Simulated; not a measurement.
SbRu, vacancy hop by nudged elastic band

Launch command:

```bash
dft run input.yaml --threads 4 --pin off --max-ram 8192MiB --backend cpu --events-out ev --progress --plain --runs-dir out
```

Input:

```yaml
crystal:
  lattice:
    - [5.915361, 0.0, 0.0]
    - [0.0, 7.348154, 0.0]
    - [0.0, 0.0, 6.529543]
  atoms:
    - { symbol: Ru, position: [0.01007667, 0.12405813, 0.19956485] }
    - { symbol: Ru, position: [0.48560076, 0.37233767, 0.70527222] }
    - { symbol: Ru, position: [0.50899284, 0.12798913, 0.29871154] }
    - { symbol: Ru, position: [1.00007804, 0.3716933, 0.79383492] }
    - { symbol: Sb, position: [0.20170192, 0.1279051, 0.58254705] }
    - { symbol: Sb, position: [0.29384802, 0.37604019, 0.09052088] }
    - { symbol: Sb, position: [0.70046767, 0.12409911, 0.91633969] }
    - { symbol: Sb, position: [0.79851893, 0.37319977, 0.42040946] }
    - { symbol: Ru, position: [0.00789058, 0.62310663, 0.20288487] }
    - { symbol: Ru, position: [0.49265104, 0.86825063, 0.70347472] }
    - { symbol: Ru, position: [0.50826301, 0.62975128, 0.29367142] }
    - { symbol: Ru, position: [0.98933571, 0.87503598, 0.79208291] }
    - { symbol: Sb, position: [0.20413584, 0.62273203, 0.57698289] }
    - { symbol: Sb, position: [0.30506132, 0.87733038, 0.07854768] }
    - { symbol: Sb, position: [0.80056956, 0.8775169, 0.41965487] }
kpoints:
  mp_grid: { grid: [3, 2, 2] }
magnetization:
  spin_polarized: false
scf:
  occupations: { method: cold, width: 0.15 }
hamiltonian:
  pseudopotentials: { kind: paw }
  xc: pbe
basis:
  ecutwfc: 420
neb:
  images: 3
  relax_end_points: true
  climbing: true
  f_tol: 0.1
  max_iterations: 40
  order_check: false
  final_atoms:
    - { symbol: Ru, position: [0.01007667, 0.12405813, 0.19956485] }
    - { symbol: Ru, position: [0.48560076, 0.37233767, 0.70527222] }
    - { symbol: Ru, position: [0.50899284, 0.12798913, 0.29871154] }
    - { symbol: Ru, position: [1.00007804, 0.3716933, 0.79383492] }
    - { symbol: Sb, position: [0.20170192, 0.1279051, 0.58254705] }
    - { symbol: Sb, position: [0.29384802, 0.37604019, 0.09052088] }
    - { symbol: Sb, position: [0.70527341, 0.62305762, 0.92089768] }
    - { symbol: Sb, position: [0.79851893, 0.37319977, 0.42040946] }
    - { symbol: Ru, position: [0.00789058, 0.62310663, 0.20288487] }
    - { symbol: Ru, position: [0.49265104, 0.86825063, 0.70347472] }
    - { symbol: Ru, position: [0.50826301, 0.62975128, 0.29367142] }
    - { symbol: Ru, position: [0.98933571, 0.87503598, 0.79208291] }
    - { symbol: Sb, position: [0.20413584, 0.62273203, 0.57698289] }
    - { symbol: Sb, position: [0.30506132, 0.87733038, 0.07854768] }
    - { symbol: Sb, position: [0.80056956, 0.8775169, 0.41965487] }
```

Origin of the cell: a database entry, scaled a little.

The cell is 1×2×1 cells of SbRu with one Sb taken out; atom 7 (Sb) hops into the empty site, 3.67 Å away before the end points are relaxed. All atoms were shaken by about 0.02 Å first.

Output (shortened):

```
SCF iter   1: F=—  HF=-92418.285824 eV  Δρ=1.08e-2  dr2=3.95e-1  defer=6
SCF iter   2: F=—  HF=-92418.275702 eV  S|Δr|=    0.00e0  Δρ=8.52e-3  dr2=2.65e-1  defer=8
SCF iter   3: F=—  HF=-92418.248065 eV  S|Δr|=    0.00e0  Δρ=1.74e-3  dr2=1.20e-2  defer=8
[… 4 lines left out …]
SCF iter   8: F=—  HF=-92418.246514 eV  S|Δr|=    0.00e0  Δρ=1.39e-5  dr2=9.72e-7  defer=8
SCF iter   9: F=—  HF=-92418.246514 eV  S|Δr|=    0.00e0  Δρ=6.96e-6  dr2=2.31e-7  defer=8
SCF iter  10: F=-92418.246514 eV  HF=-92418.246514 eV  S|Δr|=    0.00e0  Δρ=2.74e-6  dr2=3.14e-8
NEB iter   1: max|band force component| = 4.264e1 eV/Å  barrier→ = 18.0588 eV  barrier← = 18.0587 eV  Δτ_max = 0.1978 Å  (51 SCF iters)
NEB iter   2: max|band force component| = 1.871e1 eV/Å  barrier→ = 7.6693 eV  barrier← = 7.6692 eV  Δτ_max = 0.1966 Å  (28 SCF iters)
NEB iter   3: max|band force component| = 9.892e0 eV/Å  barrier→ = 4.3400 eV  barrier← = 4.3400 eV  Δτ_max = 0.1963 Å  (28 SCF iters)
NEB iter   4: max|band force component| = 2.592e0 eV/Å  barrier→ = 2.9265 eV  barrier← = 2.9265 eV  Δτ_max = 0.0819 Å  (27 SCF iters)
NEB iter   5: max|band force component| = 1.466e0 eV/Å  barrier→ = 2.7211 eV  barrier← = 2.7210 eV  Δτ_max = 0.0589 Å  (25 SCF iters)
NEB iter   6: max|band force component| = 7.543e-1 eV/Å  barrier→ = 2.6216 eV  barrier← = 2.6215 eV  Δτ_max = 0.0872 Å  (24 SCF iters)
NEB iter   7: max|band force component| = 5.877e-1 eV/Å  barrier→ = 2.5792 eV  barrier← = 2.5791 eV  Δτ_max = 0.0314 Å  (23 SCF iters)
NEB iter   8: max|band force component| = 1.999e-1 eV/Å  barrier→ = 2.5527 eV  barrier← = 2.5527 eV  CI = image 2  Δτ_max = 0.0215 Å  (20 SCF iters)
NEB iter   9: max|band force component| = 8.441e-2 eV/Å  barrier→ = 2.5465 eV  barrier← = 2.5464 eV  CI = image 2  Δτ_max = 0.0211 Å  (19 SCF iters)
NEB iter  10: max|band force component| = 5.784e-2 eV/Å  barrier→ = 2.5443 eV  barrier← = 2.5442 eV  CI = image 2  Δτ_max = 0.0000 Å  (7 SCF iters)
--- NEB band (5 images, 10 band iterations, 252 SCF iterations, 70 more in tests of the images' electronic states and relaxations of end points) ---
  forward barrier  = 2.544259 eV
  backward barrier = 2.544200 eV
  lagrangian_above_aufbau_ev (what the smearing adds, to first order; not taken off the barriers): saddle image +0.001057 eV, end points +0.002968 and +0.002955 eV
  climbing image's point = of an order that was not read
  energies are F+E_penalty+E_count in eV, relative to image 0
  image     s (Å)  Δ vs image 0  max|band force component| (eV/Å)
      0    0.0000      0.000000                                 —
      1    1.0840      1.583440                          4.251e-2
  *   2    2.1744      2.544259                          4.463e-2
      3    3.2570      1.601674                          5.784e-2
      4    4.3490      0.000059                                 —
```

The converged band:

| image | path over all atoms (Å) | ΔF (eV) | Sb x | y | z (Å) |
| --- | --- | --- | --- | --- | --- |
| 0 | 0.00 | 0.000 | 4.12 | 0.92 | 6.00 |
| 1 | 1.08 | 1.583 | 4.19 | 1.73 | 6.30 |
| 2 | 2.17 | 2.544 | 4.20 | 2.75 | 6.58 |
| 3 | 3.26 | 1.602 | 4.19 | 3.77 | 6.30 |
| 4 | 4.35 | 0.000 | 4.12 | 4.59 | 6.00 |

Relaxed start, forces in eV/Å:

```xyz
15
Lattice="5.915 0.000 0.000 0.000 7.348 0.000 0.000 0.000 6.530" Properties=species:S:1:pos:R:3:forces:R:3 pbc="T T T" image=0
Ru    0.077    0.919    1.324    0.002   -0.001   -0.002
Ru    2.953    2.871    4.626   -0.001   -0.002   -0.004
Ru    2.981    0.913    1.949   -0.003    0.001   -0.002
Ru    5.825    2.784    5.192    0.003   -0.003   -0.003
Sb    1.260    0.917    3.905    0.002   -0.001    0.001
Sb    1.809    2.804    0.485   -0.004    0.000   -0.005
Sb    4.121    0.916    6.001    0.003    0.000    0.000
Sb    4.732    2.757    2.715    0.001    0.001    0.004
Ru    0.001    4.588    1.304   -0.006    0.002    0.013
Ru    2.954    6.310    4.625   -0.001    0.002   -0.002
Ru    2.996    4.595    1.924    0.010    0.000    0.001
Ru    5.824    6.397    5.191    0.001    0.002   -0.002
Sb    1.151    4.590    3.755   -0.006   -0.001    0.003
Sb    1.803    6.378    0.482   -0.003    0.000   -0.003
Sb    4.737    6.424    2.714    0.002   -0.001    0.000
```

Highest image (2), forces in eV/Å:

```xyz
15
Lattice="5.915 0.000 0.000 0.000 7.348 0.000 0.000 0.000 6.530" Properties=species:S:1:pos:R:3:forces:R:3 pbc="T T T" image=2
Ru   -0.029    0.794    1.281    0.006   -0.017   -0.002
Ru    2.908    2.753    4.408    0.002    0.000    0.004
Ru    3.006    1.038    1.794   -0.002    0.007   -0.033
Ru    6.067    2.753    4.977   -0.034    0.001   -0.014
Sb    1.292    0.760    3.800   -0.006    0.031    0.013
Sb    1.477    2.754    0.571    0.023   -0.013    0.045
Sb    4.196    2.753    6.577   -0.001   -0.006   -0.029
Sb    4.871    2.755    2.799    0.004   -0.011   -0.007
Ru   -0.030    4.713    1.280    0.009    0.027   -0.005
Ru    3.065    6.428    4.776   -0.015   -0.002    0.015
Ru    3.006    4.468    1.793   -0.002    0.005   -0.022
Ru    5.698    6.428    5.175    0.018   -0.001   -0.010
Sb    1.292    4.747    3.800   -0.003   -0.031    0.017
Sb    1.828    6.427    0.471    0.003    0.006    0.007
Sb    4.593    6.427    2.707   -0.001    0.004    0.022
```

Relaxed end, forces in eV/Å:

```xyz
15
Lattice="5.915 0.000 0.000 0.000 7.348 0.000 0.000 0.000 6.530" Properties=species:S:1:pos:R:3:forces:R:3 pbc="T T T" image=4
Ru    0.002    0.919    1.305   -0.002   -0.002    0.015
Ru    2.955    2.635    4.629    0.004    0.004   -0.006
Ru    2.997    0.912    1.924    0.014   -0.001    0.007
Ru    5.827    2.721    5.195    0.001    0.007   -0.007
Sb    1.154    0.917    3.756   -0.007    0.001    0.002
Sb    1.811    2.703    0.487   -0.008   -0.002   -0.004
Sb    4.124    4.590    6.003    0.002    0.000   -0.002
Sb    4.733    2.749    2.717    0.002   -0.004    0.005
Ru    0.079    4.588    1.327   -0.001    0.000   -0.002
Ru    2.956    6.544    4.627    0.001   -0.003   -0.004
Ru    2.983    4.595    1.952   -0.004   -0.002   -0.001
Ru    5.825    6.460    5.193   -0.001   -0.006   -0.005
Sb    1.261    4.590    3.908    0.003    0.000    0.001
Sb    1.806    6.477    0.483   -0.006    0.002   -0.001
Sb    4.739    6.431    2.716    0.001    0.005    0.000
```

Barrier of this path: 2.54 eV forwards, 2.54 eV backwards, after 10 band iterations.

Caveats: no moments, though an odd count or open d shells may carry them; no spin-orbit coupling, though heavy elements are present; the k mesh is coarse if the cell is a metal; a small cell with a neutral vacancy and no spin, whose shape can make like sites unlike; the cell is held at a rescaled volume, and strain moves barriers; the hop was drawn among near neighbours and need not be the easiest path; few images and a loose tolerance, and neither the top nor the ends were tested for their order.

It ran for 3.3 min on 4 threads of Intel(R) Xeon(R) Platinum 8375C CPU @ 2.90GHz (Ice Lake) (shared host), peak memory 1.7 GiB, from the program's own first density.
